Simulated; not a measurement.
# Grüneisen parameters and expansion of BeTe (F-43m)

Which modes of BeTe drive its thermal expansion?

Measurements to reproduce:
- bulk modulus 67 GPa near room temperature (given in “High-Throughput Prediction of Finite-Temperature Properties using the Quasi-Harmonic Approximation”, 2016, arXiv:1603.06924)

Program: an electronic-structure code. Level of theory: DFT LDA, scalar-relativistic, plane waves, PAW. Results are calculated unless marked as measured.

The database entry behind the starting cell differs from later determinations by our own check (an axis about 1.5 % short against later determinations), so it need not match the best structure at ambient conditions.

## Step 1: The structure

The structure is cubic, space group F-43m (No. 216). The conventional cell has a = 5.540 Å, b = 5.540 Å, c = 5.540 Å, α = 90.00°, β = 90.00°, γ = 90.00°. Be has 4 Te at 2.40 Å nearest. Nearest to Te lie 4 Be at 2.40 Å. Farther neighbours and most contacts between anions are not listed.

## Step 2: Probe on a coarse mesh

Before spending time, one coarse run tells the gap and the pressure of the starting cell.

The input, input.yaml:

```yaml
crystal:
  lattice:
    - [0.0, 2.77, 2.77]
    - [2.77, 0.0, 2.77]
    - [2.77, 2.77, 0.0]
  atoms:
    - { symbol: Be, position: [0.0, 0.0, 0.0] }
    - { symbol: Te, position: [0.25, 0.25, 0.25] }
kpoints:
  mp_grid: { grid: [6, 6, 6] }
hamiltonian:
  xc: lda
scf:
  occupations: { method: gaussian, width: 0.1 }
output:
  forces: true
  stress: true
  eigenvalues: true
```

Run with:

```console
> dft run input.yaml --threads 4 --pin off --max-ram 8192MiB --backend cpu --events-out ev --progress --plain --runs-dir out
```

Numbers of over 12 decimals in the logs are rounded to 6 here.

The program printed:

```text
Engine: dft, aarch64-unknown-linux-gnu
Pseudopotentials: kind: paw
Pseudopotential: Be, paw, valence charge 2, recommended cutoff 420 eV (normal), Be.paw
Pseudopotential: Te, paw, valence charge 16, recommended cutoff 420 eV (normal), Te.paw
Functional definition: SPW92
  exchange = slater_x
  correlation = pw_c
Crystal: 2 atoms, lattice volume = 42.508 Å³
Basis set: ecut = 420 eV, 869 PW (Γ)
Bands: 13, of which v1, the nominal top of the filled ones, is band 9 counted from 1 (8 counted from 0)
Symmetry: 24 space group operations
Space group: F-43m (ITA 216), of the structure as read, at distance tolerance 3.5e-5 Å
k-points: 16 of 216 (time reversal used)
Non-local potential: Be, projectors of the file, l = 0: 2, l = 1: 2, l = 2: 1
Non-local potential: Te, projectors of the file, l = 0: 2, l = 1: 2, l = 2: 2, l = 3: 2
PAW form: soft (Blöchl's): semilocal exchange-correlation on the pseudo side does not see the compensation charge
PAW frozen core: Be, regenerated for the run's functional, and the local potential with it (the file was generated under x = pbe(κ = 0.804, μ = 0.219515), c = pbe(β = 0.066725))
PAW frozen core: Te, regenerated for the run's functional, and the local potential with it (the file was generated under x = pbe(κ = 0.804, μ = 0.219515), c = pbe(β = 0.066725))
PAW one-centre angular grid: Be, 110 points (default); XC on 64 Gauss nodes
PAW one-centre angular grid: Te, 590 points (default); XC on 64 Gauss nodes
Initial density: superposition of atomic densities (neutral atoms: chi_scale 0, normalization atom), corrected by the library's trained network
Initial wavefunctions: pseudopotential atomic-orbital guess
Functional: x = slater, c = lda
SCF iter   1: F=—  HF=-6916.147507 eV  |F-HF|=—  |Δ(HF+E_count)|=         —  Δρ=4.90e-3  dr2=8.10e-3  ethr=1.77e-3  ⟨swp⟩=5.9  Hψ=1288  notcnv=0
preconditioner: auto → none  [insulator: Δε(μ)=1.801 eV  Ē_g=10.548 eV  σ=0.100 eV  W_gap=1.00  n_scr=14 (ndim 8)  ℏωp=16.1 eV  f_vac=0.007  D(μ)=0.00/eV (n_scr^D=0)  ε∞_Penn≈3.3]
SCF iter   2: F=—  HF=-6916.144811 eV  |F-HF|=—  |Δ(HF+E_count)|=   2.70e-3  Δρ=1.98e-3  dr2=6.69e-4  ethr=4.50e-5  ⟨swp⟩=1.3  Hψ=349  notcnv=0
SCF iter   3: F=—  HF=-6916.144476 eV  |F-HF|=—  |Δ(HF+E_count)|=   3.35e-4  Δρ=7.73e-4  dr2=1.09e-4  ethr=3.72e-6  ⟨swp⟩=2.1  Hψ=352  notcnv=0
SCF iter   4: F=—  HF=-6916.144463 eV  |F-HF|=—  |Δ(HF+E_count)|=   1.35e-5  Δρ=1.24e-4  dr2=4.11e-6  ethr=6.07e-7  ⟨swp⟩=1.9  Hψ=314  notcnv=0
SCF iter   5: F=—  HF=-6916.144462 eV  |F-HF|=—  |Δ(HF+E_count)|=   6.14e-7  Δρ=1.35e-5  dr2=8.47e-8  ethr=2.28e-8  ⟨swp⟩=2.4  Hψ=355  notcnv=0
SCF iter   6: F=-6916.144462 eV  HF=-6916.144462 eV  |F-HF|=8.82e-11  |Δ(HF+E_count)|=   1.40e-8  Δρ=1.07e-6  dr2=3.38e-10  ethr=4.71e-10  ⟨swp⟩=3.5  Hψ=865  notcnv=0
SCF 1 converged in 6 iterations: F = -6916.144462 eV  dr2 = 3.38e-10
  greatest PAW one-centre occupation: 0.999 electrons in one spin orbital (limit 2), on the Te atom at site 1 (counted from 0), in its partial waves of l = 2
SCF converged after 6 iterations
Free energy (F): -6916.144462 eV
Harris-Foulkes:  -6916.144462 eV  (|F-HF|=8.82e-11)
Internal energy: -6916.144462 eV  (E = F + TS)
E sigma→0 (E₀):  -6916.144462 eV
Fermi energy:    8.709908 eV
--- Per-component energies (eV) ---
  E_band       = -262.046436
  E_kinetic    = 202.529427
  E_local      = -1335.446523  (includes V_loc(G=0)·N_el)
  E_nonlocal   = -299.241959
  E_hartree    = 840.805535
  E_xc         = -143.472373
  E_vxc        = -125.807993  (∫ρ·V_xc dr)
  E_paw        = -4566.111500  (= ΣΔE_a)
  E_vpaw       = -385.690865  (= ΣTr[D̂ρ^β])
  E_aug_tail   = -0.000224  (compensation charges beyond the density's cutoff)
  E_ewald      = -1615.915793
  E_core_change = 0.708948  (= ΣΔE_core)
  E_smearing   = -0.000000  (= −TS)
  E_closure    = -0.000000  (closes the sum)
  Σ components = -6916.144462   (vs F -6916.144462, Δ=0.00e0)
--- Forces (eV/Å), atoms counted from 1 ---
  atom   1  Be     0.00000000    -0.00000000    -0.00000000
  atom   2  Te     0.00000000    -0.00000000    -0.00000000
  max |Σ_I F_I| component: 3.17e-16 eV/Å
--- Stress (GPa, compression-positive) ---
        0.553553       0.000000       0.000000
       -0.000000       0.553553       0.000000
       -0.000000       0.000000       0.553553
  P = ⅓ Tr σ = 0.5536 GPa (5.536 kbar)
--- Band table (eV; the first three rows and the last of 16) ---
  k-point 0: bands = [... 5 lower, -4.8529, 7.8255, 7.8255, 7.8255, 11.4036, 11.4036, 11.4036, 11.8784]
  k-point 1: bands = [... 5 lower, -4.5784, 5.7314, 7.4157, 7.4157, 11.3510, 11.9798, 11.9798, 13.8303]
  k-point 2: bands = [... 5 lower, -3.8859, 3.1414, 6.8405, 6.8405, 11.1151, 12.4449, 12.4449, 15.5446]
  k-point 15: bands = [... 5 lower, -2.8532, 2.8606, 4.2117, 4.5096, 11.4479, 12.0962, 15.2687, 15.6403]
```

It took 0.46 s on 4 threads of Arm Neoverse V1, shared host; peak memory 0.28 GiB.

This step gave:

```yaml
pressure: 0.5536 GPa
gap_on_the_k_mesh: 1.769 eV
volume_per_atom: 21.25 Å³
```

The start is under 0.55 GPa at this level and looks like an insulator or semiconductor on this mesh.

## Step 3: Finding the static equilibrium

Phonons are second derivatives about a minimum, so cell and atoms are relaxed first, inside the symmetry of the start.

input.yaml, the sections that differ from step 2:

```yaml
kpoints:
  mp_grid: { grid: [8, 8, 8] }
scf:
  occupations: { method: gaussian, width: 0.02 }
output:
  forces: true
  stress: true
  eigenvalues: true
  write_density: true
  write_potential: true
  elf: true
  volumetric_format: npy
relax:
  adjacent_minimum: "off"
  f_tol: 0.005
  max_steps: 80
  cell: { stress_tol: 0.05 }
# crystal, hamiltonian: as in step 2
```

The program printed:

```text
[...]
Crystal: 2 atoms, lattice volume = 42.508 Å³
Basis set: ecut = 420 eV, 869 PW (Γ)
Bands: 13, of which v1, the nominal top of the filled ones, is band 9 counted from 1 (8 counted from 0)
Symmetry: 24 space group operations
[...]
k-points: 29 of 512 (time reversal used)
[...]
SCF iter   1: F=—  HF=-6916.153836 eV  |F-HF|=—  |Δ(HF+E_count)|=         —  Δρ=4.82e-3  dr2=7.63e-3  ethr=1.77e-3  ⟨swp⟩=6.9  Hψ=2470  notcnv=0
[...]
SCF iter   6: F=-6916.150890 eV  HF=-6916.150890 eV  |F-HF|=1.18e-11  |Δ(HF+E_count)|=   1.52e-8  Δρ=1.00e-6  dr2=2.62e-10  ethr=4.44e-10  ⟨swp⟩=6.3  Hψ=2144  notcnv=0
SCF 1 converged in 6 iterations: F = -6916.150890 eV  dr2 = 2.62e-10
[...]
relax step   1: F+E_penalty+E_count = -6916.15089040 eV  Δ(F+E_penalty+E_count) = +0.000e0 eV  max|allowed force component| = 1.365e-16 eV/Å  Δτ_max = 0.0000 Å  P = +0.510 GPa  Ω = 42.508 Å³  (6 SCF iters, dr2 threshold 1.00e-7 eV, accepted)
Crystal: 2 atoms, lattice volume = 42.950 Å³
[...]
iter 1 solved again at ethr=2.96e-6 eV; its pass at ethr=3.10e-3 eV (dr2=5.33e-4 eV) is discarded
[...]
SCF iter   4: F=-6916.151285 eV  HF=-6916.151285 eV  |F-HF|=1.52e-9  |Δ(HF+E_count)|=   2.40e-7  Δρ=1.49e-5  dr2=7.55e-8  ethr=1.11e-9  ⟨swp⟩=11.0  Hψ=2957  notcnv=0
SCF 2 converged in 4 iterations: F = -6916.151285 eV  dr2 = 7.55e-8
relax step   2: F+E_penalty+E_count = -6916.15128529 eV  Δ(F+E_penalty+E_count) = -3.949e-4 eV  max|allowed force component| = 4.337e-17 eV/Å  Δτ_max = 0.0000 Å  P = -0.157 GPa  Ω = 42.950 Å³  energy of the carried Pulay correction = -8.496e-5 eV  (4 SCF iters, dr2 threshold 2.00e-7 eV, accepted)
Crystal: 2 atoms, lattice volume = 42.845 Å³
[...]
SCF iter   4: F=-6916.151357 eV  HF=-6916.151357 eV  |F-HF|=1.75e-10  |Δ(HF+E_count)|=   1.53e-8  Δρ=2.79e-6  dr2=2.86e-9  ethr=3.43e-10  ⟨swp⟩=7.8  Hψ=1900  notcnv=0
SCF 3 converged in 4 iterations: F = -6916.151357 eV  dr2 = 2.86e-9
relax step   3: F+E_penalty+E_count = -6916.15135741 eV  Δ(F+E_penalty+E_count) = -7.212e-5 eV  max|allowed force component| = 5.233e-17 eV/Å  Δτ_max = 0.0000 Å  P = -0.002 GPa  Ω = 42.845 Å³  energy of the carried Pulay correction = -6.488e-5 eV  (4 SCF iters, dr2 threshold 6.18e-8 eV, accepted)
[...]
SCF iter   1: F=—  HF=-6916.151402 eV  |F-HF|=—  |Δ(HF+E_count)|=         —  Δρ=1.75e-4  dr2=2.78e-7  ethr=1.30e-6  ⟨swp⟩=2.1  Hψ=3327  notcnv=0
eigensolver tolerance schedule: the retry pair's looser diagonalisation over-reported the residual by 841.43 of it (diagonalisation noise at 0.54 of the residual, at the tolerance the schedule requests for it); recorded, not acted on — ethr = c·dr2/N_el stays at c = 1.0e-1
[...]
SCF iter   2: F=—  HF=-6916.151412 eV  |F-HF|=—  |Δ(HF+E_count)|=   1.06e-5  Δρ=8.75e-5  dr2=6.91e-8  ethr=1.54e-9  ⟨swp⟩=3.0  Hψ=655  notcnv=0
[...]
SCF iter   5: F=-6916.151416 eV  HF=-6916.151416 eV  |F-HF|=2.73e-12  |Δ(HF+E_count)|=  2.91e-11  Δρ=2.53e-7  dr2=1.49e-11  ethr=1.00e-12  ⟨swp⟩=6.4  Hψ=1608  notcnv=0
SCF 4 converged in 5 iterations: F = -6916.151416 eV  dr2 = 1.49e-11
relax step   4: F+E_penalty+E_count = -6916.15141612 eV  Δ(F+E_penalty+E_count) = -5.872e-5 eV  max|allowed force component| = 4.684e-17 eV/Å  Δτ_max = 0.0000 Å  P = -0.001 GPa  Ω = 42.845 Å³  stress off target by 1.37e-3 GPa  SCF on the basis re-selected at this cell (its energy is not comparable with the rows above)  (5 SCF iters)
basis re-selected at this cell: Δ(F+E_penalty+E_count) = -5.872e-5 eV, ΔP = +0.000 GPa vs the last step (what re-selecting the basis moved, of the pressure what is left beyond the Pulay correction that the steps carried, after the strain that the cell walked since its last selection, with what the two solves' SCF thresholds leave and, on support functions, any second-order correction that the steps lacked; it is no m [...]
SCF converged after 5 iterations
Free energy (F): -6916.151416 eV
[...]
Internal energy: -6916.151416 eV  (E = F + TS)
E sigma→0 (E₀):  -6916.151416 eV
Fermi energy:    8.607254 eV
[...]
--- Stress (GPa, compression-positive) ---
       -0.001374       0.000000      -0.000000
        0.000000      -0.001374       0.000000
       -0.000000       0.000000      -0.001374
  P = ⅓ Tr σ = -0.0014 GPa (-0.014 kbar)
--- Band table (eV; the first three rows and the last of 29) ---
  k-point 0: bands = [... 5 lower, -4.9115, 7.7122, 7.7122, 7.7122, 11.2987, 11.2987, 11.2987, 11.7065]
  k-point 1: bands = [... 5 lower, -4.7568, 6.3411, 7.4605, 7.4605, 11.2831, 11.6610, 11.6610, 12.9929]
  k-point 2: bands = [... 5 lower, -4.3284, 4.2532, 6.9970, 6.9970, 11.0933, 12.2088, 12.2088, 14.8617]
  k-point 28: bands = [... 5 lower, -2.9323, 3.0186, 3.7901, 4.3015, 12.9558, 13.2066, 13.2999, 14.1129]
--- Relaxed structure (3 steps of the walk, 3 accepted, 1 SCFs on fresh bases) ---
  F+E_penalty+E_count = -6916.15141612 eV   max|allowed force component| = 4.684e-17 eV/Å   (the final SCF, on the basis selected at the relaxed cell)
  cell:  # Å, volume = 42.8451 Å³
    - [0, 2.777306, 2.777306]
    - [2.777306, 0, 2.777306]
    - [2.777306, 2.777306, 0]
  atoms:
    - { symbol: Be, position: [0, 0, 0] }
    - { symbol: Te, position: [0.250000, 0.250000, 0.250000] }
```

Wall time 2.4 s (4 threads); peak memory 0.33 GiB.

Step by step:

```
step  energy less that of the first step (eV)  largest force component (eV/Å)  pressure (GPa)  volume (Å³)
   1                                   0.0000                          0.0000            0.51        42.51
   2                                  -0.0004                          0.0000           -0.16        42.95
   3                                  -0.0005                          0.0000            0.00        42.85
  4*                                  -0.0005                          0.0000            0.00        42.85
```

Relaxation steps marked * repeat the geometry before them on a plane-wave basis chosen anew for their cell, so energy and pressure can jump there.

Forces are held to the 24 operations that the run works with; a distortion that breaks them can't arise in this run.

```csv
"conventional cell, symmetrised",before,after,change
a (Å),5.540,5.555,+0.3 %
b (Å),5.540,5.555,+0.3 %
c (Å),5.540,5.555,+0.3 %
volume (Å³/atom),21.25,21.42,+0.8 %
```

Final coordinates:

```cif
data_structure
_symmetry_space_group_name_H-M 'P 1'
_symmetry_Int_Tables_number 1
_cell_length_a 3.9277
_cell_length_b 3.9277
_cell_length_c 3.9277
_cell_angle_alpha 60.000
_cell_angle_beta 60.000
_cell_angle_gamma 60.000
_cell_volume 42.85
loop_
_atom_site_label
_atom_site_type_symbol
_atom_site_fract_x
_atom_site_fract_y
_atom_site_fract_z
_atom_site_occupancy
Be1 Be 0.00000 0.00000 0.00000 1
Te2 Te 0.25000 0.25000 0.25000 1
```

This step gave:

- pressure: -0.001374 GPa
- gap on the k-mesh: 1.790 eV
- volume per atom: 21.42 Å³

Electrostatic potential energy in the ac plane of a cell with a along [110], b along [-110] and c along [001] of the cube at fractional y = 0.000, with atoms of Be and Te within 0.2 Å of it. With pseudopotentials it is smooth inside the atoms' cores, unlike the true potential.

Values in eV, 8 rows by 16 columns, each cell a mean:
```
-18  -2   2  -4  -4  -1   2 -15 -18  -2   2  -4  -4  -1   2 -15
  7   5  -8  26  33  -1   1   7   7   5  -8  26  33  -1   1   7
 11   7  -7  15  22  -5   3  10  11   7  -7  15  22  -5   3  10
 12  11   7   0  -1   4  10  11  12  11   7   0  -1   4  10  11
 12  12  11  11  11  11  12  12  12  12  11  11  11  11  12  12
 11  11  12  12  12  12  11  11  11  11  12  12  12  12  11  11
  4   8  11  12  12  11   9   5   4   8  11  12  12  11   9   5
-23  -5   8  10  10   9   2 -20 -23  -5   8  10  10   9   2 -20
```
Columns run along a (7.9 Å; values clipped at the 3rd and 97th percentile), rows up along c (5.6 Å), edges of the conventional cell, whose origin can differ from the input's. Atoms in or near the plane, at fractional coordinates: Be at (0.50, 0.00), Be at (0.00, 0.00), Te at (0.75, 0.75), Te at (0.25, 0.75).

ELF in the ac plane of a cell with a along [110], b along [-110] and c along [001] of the cube at fractional y = 0.000, with atoms of Be and Te within 0.2 Å of it. It is the smooth field of the valence electrons, not physical close to the nuclei.

Values, 8 rows by 16 columns, each cell a mean:
```
0.18 0.71 0.76 0.55 0.51 0.69 0.80 0.33 0.18 0.71 0.76 0.55 0.51 0.69 0.80 0.33
0.42 0.73 0.52 0.14 0.08 0.39 0.71 0.54 0.42 0.73 0.52 0.14 0.08 0.39 0.71 0.54
0.17 0.51 0.48 0.22 0.16 0.41 0.54 0.27 0.17 0.51 0.48 0.22 0.16 0.41 0.54 0.27
0.04 0.21 0.47 0.55 0.55 0.52 0.31 0.07 0.04 0.21 0.47 0.55 0.55 0.52 0.31 0.07
0.04 0.04 0.10 0.21 0.24 0.14 0.05 0.04 0.04 0.04 0.10 0.21 0.24 0.14 0.05 0.04
0.17 0.11 0.04 0.02 0.02 0.03 0.08 0.15 0.17 0.11 0.04 0.02 0.02 0.03 0.08 0.15
0.33 0.24 0.11 0.04 0.04 0.08 0.19 0.31 0.33 0.24 0.11 0.04 0.04 0.08 0.19 0.31
0.05 0.23 0.41 0.39 0.38 0.41 0.32 0.08 0.05 0.23 0.41 0.39 0.38 0.41 0.32 0.08
```
Columns run along a (7.9 Å), rows up along c (5.6 Å), edges of the conventional cell, whose origin can differ from the input's. Atoms in or near the plane, at fractional coordinates: Be at (0.50, 0.00), Be at (0.00, 0.00), Te at (0.75, 0.75), Te at (0.25, 0.75).

Valence density in the ac plane of a cell with a along [110], b along [-110] and c along [001] of the cube at fractional y = 0.000, with atoms of Be and Te within 0.2 Å of it. It is the smooth field of the valence electrons, not physical close to the nuclei.

Ten steps, logarithmic in the rise over the least value, from '_' (0 e/Å³) to '@' (16 e/Å³), each cell a mean:
```
....::::::::::::::::......::::::::::::::::..
..::::--==++++----::....::::--==++++----::..
..::::==##%%%%++--::....::::==##%%%%++--::..
....::++%%@@@@**--::......::++%%@@@@**--::..
__..::==##%%%%++--..____..::==##%%%%++--..__
____..::==++++--::..______..::==++++--::..__
______..::::::::..__________..::::::::..____
________........______________........______
____________________________________________
____________________________________________
____________________________________________
....________________......________________..
....______________........______________....
......__________............__________......
__....................__....................
```
Columns run along a (7.9 Å), rows up along c (5.6 Å), edges of the conventional cell, whose origin can differ from the input's. Atoms in or near the plane, at fractional coordinates: Be at (0.50, 0.00), Be at (0.00, 0.00), Te at (0.75, 0.75), Te at (0.25, 0.75).

The relaxation ends with a pressure of 0.00 GPa.

## Step 4: Tight relaxation

The thresholds are tightened for a last relaxation ahead of the phonons, and where mesh or smearing change with them the cell follows.

The input, input.yaml:

```yaml
crystal:
  lattice:
    - [0.0, 2.7773063397, 2.7773063397]
    - [2.7773063397, 0.0, 2.7773063397]
    - [2.7773063397, 2.7773063397, 0.0]
  atoms:
    - { symbol: Be, position: [0.0, 0.0, 0.0] }
    - { symbol: Te, position: [0.25, 0.25, 0.25] }
kpoints:
  mp_grid: { grid: [8, 8, 8] }
hamiltonian:
  xc: lda
scf:
  occupations: { method: fixed }
output:
  forces: true
  stress: true
  eigenvalues: true
relax:
  adjacent_minimum: "off"
  f_tol: 0.001
  max_steps: 60
  cell: { stress_tol: 0.01 }
```

The program printed:

```text
[...]
Crystal: 2 atoms, lattice volume = 42.845 Å³
Basis set: ecut = 420 eV, 869 PW (Γ)
Bands: 13, of which v1, the nominal top of the filled ones, is band 9 counted from 1 (8 counted from 0)
Symmetry: 24 space group operations
[...]
k-points: 29 of 512 (time reversal used)
[...]
k-point 28: bands = [... 5 lower, -2.9323, 3.0186, 3.7901, 4.3015, 12.9558, 13.2066, 13.2999, 14.1129]
--- Relaxed structure (1 steps of the walk, 1 accepted, 1 SCFs on fresh bases) ---
[...]
cell:  # Å, volume = 42.8451 Å³
    - [0.0, 2.7773063397, 2.7773063397]
    - [2.7773063397, 0.0, 2.7773063397]
    - [2.7773063397, 2.7773063397, 0.0]
  atoms:
    - { symbol: Be, position: [0.0, 0.0, 0.0] }
    - { symbol: Te, position: [0.25, 0.25, 0.25] }
[key lines of the parts left out:]
SCF converged after 7 iterations
Free energy (F): -6916.151416 eV
Fermi energy:    7.712186 eV
P = ⅓ Tr σ = -0.0014 GPa (-0.014 kbar)
```

It took 1.4 s on 4 threads; peak memory 0.31 GiB; 4.5 s of CPU time.

Little changed from the start: no atom moved by 0.005 Å and no cell edge by 0.1 %.

This step gave:

- pressure: -0.001375 GPa

The residual pressure is -0.0014 GPa, small enough for phonons.

(Part 1 of 4 ends here.)

[Logs are printed without paths, hosts, clocks, repeated set-up lines and the standing remarks that a program may print on its own settings, such as how far it seeks lower states.]

[Hosts, paths, dates, database ids (printed as entryN), source tags and the programs' standing remarks are cut or masked in the printed files.]

[A step with changed settings may run another functional than the one named; its input shows which.]

[Of the runs on displaced cells, only some may be shown.]
